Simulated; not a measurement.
# ZrO2 (P2_1/c): energy and pressure against volume

One table from this session's results is given with a row withheld; the runs are named, their logs left out.

Method: DFT PBE, scalar-relativistic, plane waves, PAW.

**Starting point**

The structure is monoclinic, space group P2_1/c (No. 14). The conventional cell has a = 5.190 Å, b = 5.242 Å, c = 5.378 Å, α = 90.00°, β = 99.68°, γ = 90.00°. Around Zr (site symmetry 1) lie 7 O at 2.06 to 2.30 Å. Around O (site symmetry 1) lie 4 Zr at 2.17 to 2.30 Å. Around O (site symmetry 1) lie 3 Zr at 2.06 to 2.17 Å.

As a file:

```cif
data_structure
_symmetry_space_group_name_H-M 'P 1'
_symmetry_Int_Tables_number 1
_cell_length_a 5.1896
_cell_length_b 5.2421
_cell_length_c 5.3781
_cell_angle_alpha 90.000
_cell_angle_beta 99.679
_cell_angle_gamma 90.000
_cell_volume 144.23
loop_
_atom_site_label
_atom_site_type_symbol
_atom_site_fract_x
_atom_site_fract_y
_atom_site_fract_z
_atom_site_occupancy
Zr1 Zr 0.27577 0.04379 0.21002 1
Zr2 Zr 0.72423 0.54379 0.28998 1
Zr3 Zr 0.72423 0.95621 0.78998 1
Zr4 Zr 0.27577 0.45621 0.71002 1
O1 O 0.45095 0.75675 0.47553 1
O2 O 0.54905 0.25675 0.02447 1
O3 O 0.54905 0.24325 0.52447 1
O4 O 0.45095 0.74325 0.97553 1
O5 O 0.06503 0.32639 0.35001 1
O6 O 0.93497 0.82639 0.14999 1
O7 O 0.93497 0.67361 0.64999 1
O8 O 0.06503 0.17361 0.85001 1
```

An earlier run at PBE left this cell at 12.019 Å³/atom and 0.01 GPa (6×6×6 mesh).

The first run:

input.yaml

```yaml
crystal:
  lattice:
    - [5.1193938826, 0.0, -0.0240079525]
    - [0.0, 5.1712921446, 0.0]
    - [-0.8674407512, 0.0, 5.2339905691]
  atoms:
    - { symbol: Zr, position: [0.2757734694, 0.0437854062, 0.2100167582] }
    - { symbol: Zr, position: [0.7242265306, 0.5437854062, 0.2899832418] }
    - { symbol: Zr, position: [0.7242265306, 0.9562145938, 0.7899832418] }
    - { symbol: Zr, position: [0.2757734694, 0.4562145938, 0.7100167582] }
    - { symbol: O, position: [0.4509474272, 0.7567490898, 0.4755259532] }
    - { symbol: O, position: [0.5490525728, 0.2567490898, 0.0244740468] }
    - { symbol: O, position: [0.5490525728, 0.2432509102, 0.5244740468] }
    - { symbol: O, position: [0.4509474272, 0.7432509102, 0.9755259532] }
    - { symbol: O, position: [0.0650313026, 0.3263926005, 0.3500111591] }
    - { symbol: O, position: [0.9349686974, 0.8263926005, 0.1499888409] }
    - { symbol: O, position: [0.9349686974, 0.6736073995, 0.6499888409] }
    - { symbol: O, position: [0.0650313026, 0.1736073995, 0.8500111591] }
basis:
  ecutwfc: 420
  ecutrho_ratio: 4
kpoints:
  mp_grid: { grid: [6, 6, 6] }
hamiltonian:
  xc: pbe
scf:
  occupations: { method: gaussian, width: 0.05 }
output:
  forces: true
  stress: true
  eigenvalues: true
relax:
  f_tol: 0.01
  max_steps: 40
  cell: { stress_tol: 0.1, fix: [volume] }
```

Launch:

```console
dft run input.yaml --threads 4 --pin off --max-ram 10240MiB --backend cpu --events-out ev --progress --plain --runs-dir out
```

Steps of the session up to this table: Volume × 0.96; Volume × 1.04; Volume × 0.92; Volume × 0.88; Volume × 0.84; Volume × 0.8.

One of the session's tables, all rows but one given; the rest of the session is left out.

| volume (Å³/atom) | energy above the lowest (meV/atom) | pressure (GPa) | gap on the mesh (eV) |
| --- | --- | --- | --- |
| 9.615 | 260.9 | 40.8 | 3.19 |
| 10.096 | 161.8 | 27.7 | 3.75 |
| 10.577 | ? | ? | ? |
| 11.057 | 39.6 | 13.0 | 4.18 |
| 11.538 | 10.4 | 6.6 | 3.74 |
| 12.019 | 0.0 | 0.0 | 3.65 |
| 12.500 | 10.3 | -6.5 | 3.70 |

Q: Estimate the row for volume (Å³/atom) = 10.577 from the others.

Worked estimate for «energy above the lowest (meV/atom)». A straight line through the neighbours (10.096, 161.8) and (11.057, 39.6) gives 161.8 + (39.6 − 161.8) × (10.577 − 10.096) / (11.057 − 10.096) = 100.6; a parabola fitted to 4 rows on both sides gives 89.0.

**Answer.** energy above the lowest (meV/atom): 89.4; pressure (GPa): 20.4; gap on the mesh (eV): 4.31. In «energy above the lowest (meV/atom)» the line misses by +11.2 and the parabola by -0.4.

Caveats from the session: Other structures may be lower in enthalpy at these pressures.

Wall-clock times with 12 atoms in the input, where recorded: PBE fixed-volume relaxation (6 runs), 2.3 to 3 min each; PBE cell relaxation, 2.7 min. They ran on 4 threads of Intel Xeon at 2.7 GHz. The times give a sense of scale, and aren't a controlled comparison. The hosts were shared, so the times are rough. The program was a development build.
